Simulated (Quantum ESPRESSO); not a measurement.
Write the native input for Quantum ESPRESSO 7.5 that does the following.

```yaml
Task: band structure
Functional: PBEsol
Potentials_or_basis: GBRV 1.5 PBEsol
Cutoff: 762 eV
Density_cutoff: 6095 eV
k_mesh: 7 × 7 × 7
Occupations: fermi-dirac, width 0.05 eV
Spin: no spin polarisation
Mixing_beta: 0.5
Most_SCF_iterations: 120
SCF_threshold: 8e-10 Ry
```

Crystal: Cu3Pd.

```xyz
4
Lattice="3.6900 0.0000 0.0000 0.0000 3.6900 0.0000 0.0000 0.0000 3.6900" Properties=species:S:1:pos:R:3 pbc="T T T"
Pd    0.0000    0.0000    0.0000
Cu    1.8450    1.8450    0.0000
Cu    1.8450    0.0000    1.8450
Cu    0.0000    1.8450    1.8450
```

These files were run (other wordings do the same):

pw.in

```
&CONTROL
  calculation = 'scf'
  prefix = 'pwscf'
  outdir = './tmp'
  pseudo_dir = './pseudo'
  tprnfor = .true.
  tstress = .true.
  disk_io = 'low'
/
&SYSTEM
  ibrav = 0
  nat = 4
  ntyp = 2
  ecutwfc = 56
  ecutrho = 448
  nbnd = 48
  occupations = 'smearing'
  smearing = 'fd'
  degauss = 0.00367493
/
&ELECTRONS
  conv_thr = 8d-10
  electron_maxstep = 120
  mixing_beta = 0.5
/
ATOMIC_SPECIES
Pd   106.4200 pd_pbesol_v1.4.uspp.F.UPF
Cu    63.5460 cu_pbesol_v1.2.uspp.F.UPF
CELL_PARAMETERS angstrom
   3.6900000000    0.0000000000    0.0000000000
   0.0000000000    3.6900000000    0.0000000000
   0.0000000000    0.0000000000    3.6900000000
ATOMIC_POSITIONS crystal
Pd     0.0000000000    0.0000000000    0.0000000000
Cu     0.5000000000    0.5000000000    0.0000000000
Cu     0.5000000000    0.0000000000    0.5000000000
Cu     0.0000000000    0.5000000000    0.5000000000
K_POINTS automatic
7 7 7 0 0 0
```

bands.in

```
&CONTROL
  calculation = 'bands'
  prefix = 'pwscf'
  outdir = './tmp'
  pseudo_dir = './pseudo'
  disk_io = 'low'
  verbosity = 'high'
/
&SYSTEM
  ibrav = 0
  nat = 4
  ntyp = 2
  ecutwfc = 56
  ecutrho = 448
  nbnd = 48
  occupations = 'smearing'
  smearing = 'fd'
  degauss = 0.00367493
/
&ELECTRONS
  conv_thr = 1d-08
  electron_maxstep = 120
  mixing_beta = 0.5
  diago_full_acc = .true.
  startingwfc = 'random'
/
ATOMIC_SPECIES
Pd   106.4200 pd_pbesol_v1.4.uspp.F.UPF
Cu    63.5460 cu_pbesol_v1.2.uspp.F.UPF
CELL_PARAMETERS angstrom
   3.6900000000    0.0000000000    0.0000000000
   0.0000000000    3.6900000000    0.0000000000
   0.0000000000    0.0000000000    3.6900000000
ATOMIC_POSITIONS crystal
Pd     0.0000000000    0.0000000000    0.0000000000
Cu     0.5000000000    0.5000000000    0.0000000000
Cu     0.5000000000    0.0000000000    0.5000000000
Cu     0.0000000000    0.5000000000    0.5000000000
K_POINTS crystal
60
 0.0000000000  0.0000000000  0.0000000000 1
 0.0000000000  0.0714285714  0.0000000000 1
 0.0000000000  0.1428571429  0.0000000000 1
 0.0000000000  0.2142857143  0.0000000000 1
 0.0000000000  0.2857142857  0.0000000000 1
 0.0000000000  0.3571428571  0.0000000000 1
 0.0000000000  0.4285714286  0.0000000000 1
 0.0000000000  0.5000000000  0.0000000000 1
 0.0714285714  0.5000000000  0.0000000000 1
 0.1428571429  0.5000000000  0.0000000000 1
 0.2142857143  0.5000000000  0.0000000000 1
 0.2857142857  0.5000000000  0.0000000000 1
 0.3571428571  0.5000000000  0.0000000000 1
 0.4285714286  0.5000000000  0.0000000000 1
 0.5000000000  0.5000000000  0.0000000000 1
 0.4545454545  0.4545454545  0.0000000000 1
 0.4090909091  0.4090909091  0.0000000000 1
 0.3636363636  0.3636363636  0.0000000000 1
 0.3181818182  0.3181818182  0.0000000000 1
 0.2727272727  0.2727272727  0.0000000000 1
 0.2272727273  0.2272727273  0.0000000000 1
 0.1818181818  0.1818181818  0.0000000000 1
 0.1363636364  0.1363636364  0.0000000000 1
 0.0909090909  0.0909090909  0.0000000000 1
 0.0454545455  0.0454545455  0.0000000000 1
 0.0000000000  0.0000000000  0.0000000000 1
 0.0357142857  0.0357142857  0.0357142857 1
 0.0714285714  0.0714285714  0.0714285714 1
 0.1071428571  0.1071428571  0.1071428571 1
 0.1428571429  0.1428571429  0.1428571429 1
 0.1785714286  0.1785714286  0.1785714286 1
 0.2142857143  0.2142857143  0.2142857143 1
 0.2500000000  0.2500000000  0.2500000000 1
 0.2857142857  0.2857142857  0.2857142857 1
 0.3214285714  0.3214285714  0.3214285714 1
 0.3571428571  0.3571428571  0.3571428571 1
 0.3928571429  0.3928571429  0.3928571429 1
 0.4285714286  0.4285714286  0.4285714286 1
 0.4642857143  0.4642857143  0.4642857143 1
 0.5000000000  0.5000000000  0.5000000000 1
 0.4545454545  0.5000000000  0.4545454545 1
 0.4090909091  0.5000000000  0.4090909091 1
 0.3636363636  0.5000000000  0.3636363636 1
 0.3181818182  0.5000000000  0.3181818182 1
 0.2727272727  0.5000000000  0.2727272727 1
 0.2272727273  0.5000000000  0.2272727273 1
 0.1818181818  0.5000000000  0.1818181818 1
 0.1363636364  0.5000000000  0.1363636364 1
 0.0909090909  0.5000000000  0.0909090909 1
 0.0454545455  0.5000000000  0.0454545455 1
 0.0000000000  0.5000000000  0.0000000000 1
 0.5000000000  0.5000000000  0.0000000000 1
 0.5000000000  0.5000000000  0.0625000000 1
 0.5000000000  0.5000000000  0.1250000000 1
 0.5000000000  0.5000000000  0.1875000000 1
 0.5000000000  0.5000000000  0.2500000000 1
 0.5000000000  0.5000000000  0.3125000000 1
 0.5000000000  0.5000000000  0.3750000000 1
 0.5000000000  0.5000000000  0.4375000000 1
 0.5000000000  0.5000000000  0.5000000000 1
```

Potentials or basis: GBRV 1.5 PBEsol.

The run is started by

```console
$ OMP_NUM_THREADS=1 mpirun -n 2 pw.x -nk 2 -in pw.in > pw.out
$ OMP_NUM_THREADS=1 mpirun -n 2 pw.x -nk 2 -in bands.in > bands.out
```

Results of the run:

| Property | Result |
| --- | --- |
| Pressure | -4.5 GPa |
| Band gap on the k mesh | none (metal or under the smearing width) |

Wall time 2.1 min on 2 MPI ranks on AMD EPYC (Zen 3), with other jobs on the host, peak memory 0.36 GiB a rank.
